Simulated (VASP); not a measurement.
# HCl (Fmmm) in VASP: further runs

One crystal, HCl, is run at these levels: LDA; tasks: single point.

Program: VASP 6.6.1. These are calculated values, not measurements. Logs are shortened: lines on timing, memory, paths and dates and some standing lists are left out, and cuts for length are marked.

### Step 1. The crystal as given

The structure is orthorhombic, space group Fmmm (No. 69). The conventional cell has a = 5.030 Å, b = 5.350 Å, c = 5.710 Å, α = 90.00°, β = 90.00°, γ = 90.00°. Cl (site symmetry mmm) is surrounded by 6 H at 2.52 to 2.85 Å. H (site symmetry mmm) has 6 Cl at 2.52 to 2.85 Å as nearest neighbours.

### Step 2. Single point, LDA

INCAR

```
SYSTEM = HCl
PREC = Accurate ; ENCUT = 340
EDIFF = 1E-6 ; ISMEAR = 0
SIGMA = 0.05 ; LREAL = .FALSE.
LASPH = .TRUE. ; NELM = 100
ALGO = Normal ; ISIF = 2
LWAVE = .FALSE. ; LCHARG = .FALSE.
GGA = CA ; NBANDS = 11
ADDGRID = .FALSE.
```

KPOINTS

```
regular mesh
0
G
  6 6 6
  0 0 0
```

POSCAR

```
HCl
1.0
    0.0000000000      2.6750000000      2.8550000000
    2.5150000000      0.0000000000      2.8550000000
    2.5150000000      2.6750000000      0.0000000000
Cl H
1 1
Direct
    0.5000000000      0.5000000000      0.5000000000
    0.0000000000      0.0000000000      0.0000000000
```

Potentials or basis: VASP PAW LDA potentials, release 64 (Cl, H).

The run is started by

```sh
> cat potpaw_LDA.64/Cl/POTCAR potpaw_LDA.64/H/POTCAR > POTCAR
> mpirun -np 1 vasp_std > vasp.out
```

OUTCAR:

```text
SYSTEM = HCl
   PREC = Accurate
   ENCUT = 340
   EDIFF = 1E-6
   ISMEAR = 0
   LREAL = .FALSE.
   LASPH = .TRUE.
   NELM = 100
   ISIF = 2
   GGA = CA

 Found     46 irreducible k-points:

 Following reciprocal coordinates:
            Coordinates               Weight
  0.000000  0.000000  0.000000      1.000000
  0.166667 -0.000000 -0.000000      8.000000
  0.333333 -0.000000 -0.000000      8.000000
  0.500000 -0.000000 -0.000000      4.000000
  0.166667  0.166667  0.000000      2.000000
  0.333333  0.166667  0.000000      8.000000
   k-points           NKPTS =     46   k-points in BZ     NKDIM =     46   number of bands    NBANDS=     11
   number of dos      NEDOS =    301   number of ions     NIONS =      2
   total plane-waves  NPLWV =  13824
   dimension x,y,z NGX =    24 NGY =   24 NGZ =   24
   dimension x,y,z NGXF=    48 NGYF=   48 NGZF=   48
   ions per type =               1   1
   NGX,Y,Z   is equivalent  to a cutoff of  10.20, 10.49, 10.87 a.u.
   NGXF,Y,Z  is equivalent  to a cutoff of  20.40, 20.97, 21.73 a.u.
 SYSTEM =  HCl
   PREC   = accura    normal or accurate (medium, high low for compatibility)
   ISTART =      0    job   : 0-new  1-cont  2-samecut
   ICHARG =      2    charge: 1-file 2-atom 10-const
   ISPIN  =      1    spin polarized calculation?
   LNONCOLLINEAR =      F non collinear calculations
   LSORBIT =      F    spin-orbit coupling
   LASPH  =      T    aspherical Exc in radial PAW
   ENCUT  =  340.0 eV  24.99 Ry    5.00 a.u.   5.88  5.72  5.52*2*pi/ulx,y,z
   NELM   =    100;   NELMIN=  2; NELMDL= -5     # of ELM steps
   EDIFF  = 0.1E-05   stopping-criterion for ELM
   LREAL  =      F    real-space projection
   EDIFFG = 0.1E-04   stopping-criterion for IOM
   NSW    =      0    number of steps for IOM
   IBRION =     -1    ionic relax: 0-MD 1-quasi-New 2-CG
   NFREE  =      0    steps in history (QN), initial steepest desc. (CG)
   ISIF   =      2    stress and relaxation
   ISYM   =      2    0-nonsym 1-usesym 2-fastsym
   POTIM  = 0.5000    time-step for ionic-motion
   TEBEG  =    0.0;   TEEND  =   0.0 temperature during run
   PSTRESS=    0.0 pullay stress
   NELECT =       8.0000    total number of electrons
   NUPDOWN=      -1.0000    fix difference up-down
   EMIN   =  10.00;   EMAX   =-10.00  energy-range for DOS
   EFERMI =   0.00;   METHOD = LEGACY
   ISMEAR =     0;   SIGMA  =   0.05  broadening in eV -4-tet -1-fermi 0-gaus
   EFERMI_NEDOS =   21; number of points for ismear=-14 and -15
   IALGO  =     38    algorithm
   IMIX   =      4    mixing-type and parameters
     AMIX     =   0.40;   BMIX     =  1.00
     AMIX_MAG =   1.60;   BMIX_MAG =  1.00
  volume/ion in A,a.u.               =      19.21       129.62
  Fermi-wavevector in a.u.,A,eV,Ry     =   0.970373  1.833740 12.811579  0.941624
  Thomas-Fermi vector in A             =   2.100503
   LORBIT       =      0    0 simple, 1 ext, 2 COOP (PROOUT), +10 PAW based schemes
   GGA     = CA    functional components
   LHFCALC =     F    Hartree Fock is set to
   AEXX    =    0.0000 exact exchange contribution
   IVDW    =     0    specifies the selected vdW correction
   LEPSILON=     F    determine dielectric tensor
   LRPA    =     F    only Hartree local field effects (RPA)
 non-spin polarized calculation
 Gauss-broadening in eV      SIGMA  =   0.05
  energy-cutoff  :      340.00
  volume of cell :       38.41
 maximum number of plane-waves:       560
   NGX = 11   NGY = 11   NGZ = 11

 number of electron       8.0000008 magnetization

 Free energy of the ion-electron system (eV)
  ---------------------------------------------------
  ext. energy  EPLUGINS =         0.00000000
  ---------------------------------------------------
  free energy    TOTEN  =        -3.76366601 eV

  energy without entropy =       -3.76256229  energy(sigma->0) =       -3.76311415

 E-fermi :  -1.9751     XC(G=0):  -8.2954

 val. band max:       -2.0180590541   @ k =   0.1667  -0.0000  -0.0000
 cond. band min:      -1.9694857834   @ k =   0.0000   0.0000   0.0000
 fundamental gap:      0.0485732707
 Fermi energy:        -1.9750904272

 k-point     1 :       0.0000    0.0000    0.0000
  band No.  band energies     occupation
      1     -15.1379      2.00000
      2      -2.1334      1.99999
      3      -1.9695      0.87404
      4      -1.9566      0.60105
      5      -1.9084      0.05938
      6       9.2942      0.00000
      7      10.1223      0.00000
      8      10.6480      0.00000
      9      11.1033      0.00000
     10      12.6403      0.00000
     11      13.6818      0.00000

 k-point     2 :       0.1667   -0.0000   -0.0000
  band No.  band energies     occupation
      1     -15.0249      2.00000
      2      -3.5775      2.00000
      3      -2.0646      1.98864
      4      -2.0181      1.77576
      5      -0.5576      0.00000
      6       8.2998      0.00000
      7      10.0080      0.00000
      8      10.3876      0.00000
      9      11.1241      0.00000
     10      11.9761      0.00000
     11      12.6325      0.00000

 k-point     3 :       0.3333   -0.0000   -0.0000
  band No.  band energies     occupation
      1     -14.7821      2.00000
      2      -4.8410      2.00000
      3      -2.2044      2.00000
      4      -2.1046      1.99975
      5       0.4532      0.00000
      6       6.5220      0.00000
      7       9.1478      0.00000
      8      10.1884      0.00000
      9      11.2963      0.00000
     10      13.4621      0.00000
     11      13.6734      0.00000

 k-point     4 :       0.5000   -0.0000   -0.0000
  band No.  band energies     occupation
      1     -14.6509      2.00000
      2      -5.3383      2.00000
      3      -2.2899      2.00000
      4      -2.1267      1.99998
      5       0.8407      0.00000
      6       5.7971      0.00000
      7       8.7176      0.00000
      8       9.6822      0.00000
      9      12.3995      0.00000
     10      14.8298      0.00000
     11      15.7138      0.00000

 k-point     5 :       0.1667    0.1667    0.0000
  band No.  band energies     occupation
      1     -15.0175      2.00000
      2      -3.2112      2.00000
      3      -2.2970      2.00000
      4      -2.0841      1.99795
      5      -0.9186      0.00000
      6       8.1964      0.00000
      7       9.1440      0.00000
      8      11.2780      0.00000
      9      11.3947      0.00000
     10      12.2538      0.00000
     11      14.4298      0.00000

 k-point     6 :       0.3333    0.1667    0.0000
  band No.  band energies     occupation
      1     -14.8355      2.00000
      2      -4.1545      2.00000
      3      -2.4497      2.00000
      4      -2.2475      2.00000
      5      -0.3577      0.00000
      6       7.4753      0.00000
      7       8.7966      0.00000
      8      11.0669      0.00000
      9      11.9002      0.00000
     10      12.8581      0.00000
     11      14.2824      0.00000

 [... further k-points ...]

------------------------ aborting loop because EDIFF is reached ----------------------------------------

  FORCE on cell =-STRESS in cart. coord.  units (eV):
  Direction    XX          YY          ZZ          XY          YZ          ZX
  --------------------------------------------------------------------------------------
  -------------------------------------------------------------------------------------
  Total       -4.1291344     -2.7219632     -1.8104412      0.0000000      0.0000000      0.0000000
  in kB     -172.2152944   -113.5258976    -75.5087217      0.0000000      0.0000000      0.0000000
  external PRESSURE =    -120.4166379 kB  Pullay stress =       0.0000000 kB

 VOLUME and BASIS-vectors are now :
 -----------------------------------------------------------------------------
  energy-cutoff  :      340.00
  volume of cell :       38.41
      direct lattice vectors                 reciprocal lattice vectors
     0.000000000  2.675000000  2.855000000    -0.198807157  0.186915888  0.175131349
     2.515000000  0.000000000  2.855000000     0.198807157 -0.186915888  0.175131349
     2.515000000  2.675000000  0.000000000     0.198807157  0.186915888 -0.175131349

 POSITION                                       TOTAL-FORCE (eV/Angst)
 -----------------------------------------------------------------------------------
      2.51500      2.67500      2.85500         0.000000     -0.000000      0.000000
      0.00000      0.00000      0.00000        -0.000000      0.000000      0.000000
 -----------------------------------------------------------------------------------
    total drift:                               -0.000000     -0.000000      0.000000

  FREE ENERGIE OF THE ION-ELECTRON SYSTEM (eV)
  ---------------------------------------------------
  free  energy   TOTEN  =        -3.7636660069 eV

  energy  without entropy=       -3.7625622858  energy(sigma->0) =       -3.76311415
```

It used 4.3 s of CPU time on 1 thread of Intel(R) Xeon(R) Platinum 8559C (Emerald Rapids) (shared host), which was overloaded at the time.

The run converged, but some of its settings lie outside the range that counts as converged, so its numbers aren't taken as properties of the crystal.

What came out:

| Property | Result |
| --- | --- |
| Free energy | -3.7637 eV |
| Pressure | -12.0 GPa |
| Band gap on the k mesh | none (metal or under the smearing width) |

### Step 3. Single point, LDA

INCAR, as its differences from that of step 2:

```diff
@@ -1,3 +1,3 @@
 SYSTEM = HCl
-PREC = Accurate ; ENCUT = 340
+PREC = Accurate ; ENCUT = 400
 EDIFF = 1E-6 ; ISMEAR = 0
```

KPOINTS is that of step 2.

POSCAR is that of step 2.

Potentials or basis: VASP PAW LDA potentials, release 64 (Cl, H).

The run is started by

```sh
> cat potpaw_LDA.64/Cl/POTCAR potpaw_LDA.64/H/POTCAR > POTCAR
> mpirun -np 1 vasp_std > vasp.out
```

It used 7.5 s of CPU time on 1 thread of Intel(R) Xeon(R) Platinum 8559C (Emerald Rapids), on a shared host, which was overloaded at the time.

These settings aren't checked as converged: the numbers below hold their error.

Results:

* Free energy: -3.7595 eV
* Pressure: -12.0 GPa
* Band gap on the k mesh: none (metal or under the smearing width)

### Step 4. Single point, LDA

INCAR, as its differences from that of step 3:

```diff
@@ -1,3 +1,3 @@
 SYSTEM = HCl
-PREC = Accurate ; ENCUT = 400
+PREC = Accurate ; ENCUT = 460
 EDIFF = 1E-6 ; ISMEAR = 0
```

KPOINTS is that of step 3.

POSCAR is that of step 3.

The run is started by

```sh
> cat potpaw_LDA.64/Cl/POTCAR potpaw_LDA.64/H/POTCAR > POTCAR
> mpirun -np 1 vasp_std > vasp.out
```

Wall time 19 s (1 thread of Intel Xeon Platinum 8559C (Emerald Rapids), shared host); peak memory 0.13 GiB.

These settings aren't checked as converged: the numbers below hold their error.

Results:

```
Free energy            : -3.7573 eV
Pressure               : -12.0 GPa
Band gap on the k mesh : none (metal or under the smearing width)
```

### Step 5. Single point, LDA

INCAR, as its differences from that of step 4:

```diff
@@ -3,3 +3,3 @@
 EDIFF = 1E-6 ; ISMEAR = 0
-SIGMA = 0.05 ; LREAL = .FALSE.
+SIGMA = 0.5 ; LREAL = .FALSE.
 LASPH = .TRUE. ; NELM = 100
```

KPOINTS is that of step 4.

POSCAR is that of step 4.

The run is started by

```sh
> cat potpaw_LDA.64/Cl/POTCAR potpaw_LDA.64/H/POTCAR > POTCAR
> mpirun -np 1 vasp_std > vasp.out
```

Wall time 17 s (1 thread of Intel Xeon Platinum 8559C (Emerald Rapids), shared host); peak memory 0.13 GiB.

These settings aren't checked as converged: the numbers below hold their error.

What came out:

```yaml
Free_energy: -3.7846 eV
Pressure: -11.9 GPa
Band_gap_on_the_k_mesh: none (metal or under the smearing width)
```

### Step 6. Single point, LDA

INCAR, as its differences from that of step 5:

```diff
@@ -3,3 +3,3 @@
 EDIFF = 1E-6 ; ISMEAR = 0
-SIGMA = 0.5 ; LREAL = .FALSE.
+SIGMA = 0.2 ; LREAL = .FALSE.
 LASPH = .TRUE. ; NELM = 100
```

KPOINTS is that of step 5.

POSCAR is that of step 5.

Potentials or basis: VASP PAW LDA potentials, release 64 (Cl, H).

The run is started by

```sh
> cat potpaw_LDA.64/Cl/POTCAR potpaw_LDA.64/H/POTCAR > POTCAR
> mpirun -np 1 vasp_std > vasp.out
```

Run time: 20 s. Hardware: 1 thread of Intel Xeon Platinum 8559C (Emerald Rapids), shared host; peak memory 0.13 GiB.

The run converged, but some of its settings lie outside the range that counts as converged, so its numbers aren't taken as properties of the crystal.

Results:

| Quantity | Value |
| --- | --- |
| Free energy | -3.7632 eV |
| Pressure | -12.0 GPa |
| Band gap on the k mesh | none (metal or under the smearing width) |

### Step 7. The reference run

An earlier run on the cell as given: functional PBE; potentials or basis VASP PAW PBE potentials, release 64 (Cl, H); cutoff 520 eV; k mesh 9 × 9 × 9; occupations fermi-dirac, width 0.05 eV; no spin polarisation.

- Pressure: -9.3 GPa
- Band gap on the k mesh: none (metal or under the smearing width)
